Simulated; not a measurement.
## Straining MoSe2

Computed with DFT PBE+D3(BJ), scalar-relativistic, plane waves, PAW. Settings: 420 eV cutoff, 9×9×2 k-mesh, Gaussian smearing of 0.02 eV, no spin polarisation.

Starting point, cell and atoms relaxed:

```
Mo Se
1.0
     3.27708    0.00000    0.00000
    -1.63854    2.83803    0.00000
     0.00000    0.00000   12.73788
Mo Se
2 4
Cartesian
  1.6385 0.9460 3.1845
  0.0000 1.8920 9.5534
  0.0000 1.8920 4.8586
  1.6385 0.9460 11.2275
  0.0000 1.8920 1.5103
  1.6385 0.9460 7.8793
```

Deformation: all cell vectors scaled alike, the atoms relaxed, all within the symmetry that the strain leaves. Energies are extrapolated to zero smearing. Gaps are Kohn–Sham gaps over the whole zone.

```tsv
strain (%)	ΔE (meV/atom)	a (Å)	b (Å)	c (Å)	gap (eV)
-4.5	85.3	3.130	3.130	12.165	0.42
-3.0	35.4	3.179	3.179	12.356	0.54
-1.5	8.3	3.228	3.228	12.547	0.65
+0.0	0.0	3.277	3.277	12.738	0.74
+1.5	7.5	3.326	3.326	12.929	0.81
+3.0	28.5	3.375	3.375	13.120	0.80
+4.5	61.0	3.425	3.425	13.311	0.62
```

Question: What stiffness (1/V) d²E/dε² at zero strain does a cubic fit over all points give?

Answer: A cubic fit gives (1/V) d²E/dε² = 587 GPa at zero strain (nine times the bulk modulus at fixed shape).

Question: How fast does the gap move with strain on either side?

Answer: 59 meV per percent on the compressed side and 48 meV per percent on the stretched side; it is indirect at -1.5 %, indirect at zero and indirect at +1.5 %.

Run times: 14 of the runs behind this (inputs of 6 atoms) took 12 to 48 s of wall time each (median 38 s), on one thread of Intel Xeon Platinum 8259CL (Skylake/Cascade Lake). For example: PBE+D3(BJ) single point, 12 s; PBE+D3(BJ) relaxation (6 runs), 37 to 48 s each. This isn't a like-for-like benchmark. The hosts were shared with other jobs. The program was a development build.
